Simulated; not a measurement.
Crystal: VSe2.

```
Se V
1.0
     3.35500    0.00000    0.00000
    -1.67750    2.90552    0.00000
     0.00000    0.00000    6.13400
Se V
2 1
Direct
  0.66667 0.33333 0.75000
  0.33333 0.66667 0.25000
  0.00000 0.00000 0.00000
```

Base run:

```yaml
Program: an electronic-structure code
Functional: r2SCAN
Potentials_or_basis: built-in PAW
Cutoff: 500 eV
Density_cutoff: 2000 eV
k_mesh: 7 × 7 × 4
Occupations: fermi-dirac, width 0.05 eV
Spin: non-collinear spin, ferromagnetic start, spin-orbit coupling
Starting_moments: "[[0.0, 0.0, 0.0], [0.0, 0.0, 0.0], [1.155, 1.155, 1.155]] μB"
```

Its results: band gap on the k mesh none (metal or under the smearing width); pressure 4.0 GPa; net moment 1.08 μB per cell; largest force 0.176 eV/Å.

Problem. The run is repeated on the same cell with these changes: functional from r2SCAN to PBEsol; cutoff from 500 eV to 420 eV; density cutoff from 2000 eV to 1680 eV. What comes out?

Solution. Band gap on the k mesh none (metal or under the smearing width); pressure -1.7 GPa; net moment 0.60 μB per cell; largest force 0.139 eV/Å.

Caveats: the PAW data sets come from PBE, with cores solved anew for the run's functional, which leaves a small shift of forces and pressure; the magnetic or orbital state may not be the lowest (some runs); this functional lacks dispersion, which binds the layers, so the pressure and a relaxed spacing across them are unreliable (some runs).

Not every run made on this cell is shown here.

Wall time of the runs with 3 atoms in the input: PBEsol band structure with spin-orbit coupling, 77 s on 2 threads of Intel Xeon Platinum 8488C (Sapphire Rapids); r2SCAN band structure with spin-orbit coupling, 4.7 min on 2 threads of Arm Neoverse V1. The times give a sense of scale, and aren't a controlled comparison. The hosts were shared, and the program was a development build.
